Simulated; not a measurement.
# Bands of AgBiSe2

```
Ag Bi Se
1.0
     2.08586    1.20427    6.58492
    -2.08586    1.20427    6.58492
     0.00000   -2.40854    6.58492
Ag Bi Se
1 1 2
Cartesian
  0.0000 0.0000 0.0000
  0.0000 0.0000 9.8774
  0.0000 0.0000 5.0136
  0.0000 0.0000 14.7411
```

Atoms are numbered in the order listed.

Conventional cell: a = 4.172 Å, b = 4.172 Å, c = 19.755 Å, α = 90.00°, β = 90.00°, γ = 120.00°. Around Ag (atom 1) lie 6 Se at 2.88 Å. Bi (atom 2) is surrounded by 6 Se at 2.96 Å. Around Se (atom 3) lie 3 Ag at 2.88 Å and 3 Bi at 2.96 Å.

Structure from Materials Project entry mp-27916 (possibly hypothetical), not relaxed further.

No spin–orbit coupling, which matters for the heavy atoms here.

All numbers below come from an electronic-structure code, DFT, LDA, all-electron LAPW, scalar-relativistic.

The runs use a Γ-centred 9×9×9 k mesh, Fermi–Dirac smearing of 0.02 eV, basis error target 0.5 meV/atom, no spin polarisation.

Points in fractions of the reciprocal vectors of this cell: Γ (0, 0, 0), T (0.5, 0.5, 0.5), H2 (0.811, 0.189, 0.5), H0 (0.5, -0.189, 0.189), L (0.5, 0, 0), S0 (0.344, -0.344, 0), S2 (0.656, 0, 0.344), F (0.5, 0, 0.5). The path joins them by straight lines in the order Γ–T–H2–H0–L–Γ–S0–S2–F; legs that retrace an earlier one aren't tabulated. Energies are in eV from the top of the valence band.

(1) List the levels at H0 between -5 and 5 eV.

(2) List the levels at F between -5 and 5 eV.

(3) List the levels at S0 between -5 and 5 eV.

(4) What is the band gap?

## Answers

(1) -4.79, -4.75, -3.83, -3.78, -3.39, -3.31, -2.93, -2.06, -2.01, -0.77, 0.93, 2.83, 3.49, 4.85.

(2) -4.19, -4.14, -3.98, -3.53, -3.49, -3.35, -3.34, -2.81, -0.52, -0.47, 0.86, 1.98, 2.38, 4.17, 4.29.

(3) -4.92, -4.69, -3.92, -3.79, -3.46, -3.32, -2.81, -2.39, -1.80, -0.77, 1.50, 2.24, 3.55, 4.81.

(4) 0.06 eV, indirect from the line Γ–S0 (0.344, -0.344, 0) to T (0.5, 0.5, 0.5) (so small a gap may close at points that the mesh and path miss).

The run behind this (4 atoms in its input) needed 3.6 min of wall time on one thread (processor not recorded). The command was `dft run input.yaml --threads 1 --pin off --max-ram 3072MiB --backend cpu --events-out ev --progress --plain --runs-dir out`. The program was a development build.
